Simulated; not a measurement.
The system is CO2.

```
CELL_PARAMETERS angstrom
-1.97473 1.97473 3.01406
1.97473 -1.97473 3.01406
1.97473 1.97473 -3.01406
ATOMIC_POSITIONS crystal
O 0.87500 0.95980 0.58480
O 0.37500 0.29020 0.41520
O 0.04020 0.62500 0.91520
O 0.70980 0.12500 0.08480
C 0.00000 0.00000 0.00000
C 0.75000 0.25000 0.50000
```

The cell comes from a database or a generator and needn't be the stable form of this composition.

Base run:

```yaml
Program: an electronic-structure code
Functional: LDA
Potentials_or_basis: all-electron LAPW, scalar-relativistic
Cutoff: 559 eV
Density_cutoff: 2234 eV
Basis_error_allowed: 0.002 eV/atom
k_mesh: 9 × 9 × 9
Occupations: fermi-dirac, width 0.05 eV
Spin: no spin polarisation
```

Its results: band gap on the k mesh 7.45 eV, indirect (least direct gap 7.93 eV); pressure -13.4 GPa; largest force 0.502 eV/Å.

Problem. After a change of settings the same cell gave: band gap on the k mesh 8.49 eV, indirect (least direct gap 8.90 eV); pressure -7.8 GPa; largest force 0.259 eV/Å. Which change was it?
A. functional from LDA to PBEsol; basis error allowed from 0.002 eV/atom to 0.001 eV/atom
B. functional from LDA to r2SCAN
C. functional from LDA to PBEsol

Solution. B.

r2SCAN gives the wider gap, since meta-GGAs in the generalised Kohn-Sham scheme recover part of the derivative discontinuity.

Not every run made on this cell is shown here.

Wall-clock times with 6 atoms in the input: PBEsol single point, 31 s; PBEsol band structure, 63 s; LDA band structure, 68 s; r2SCAN band structure, 75 s. They ran on 4 threads of Arm Neoverse V2 or Intel Xeon at 2.5 GHz (Skylake/Cascade Lake). This isn't a like-for-like benchmark. The hosts were shared, and the program was a development build.
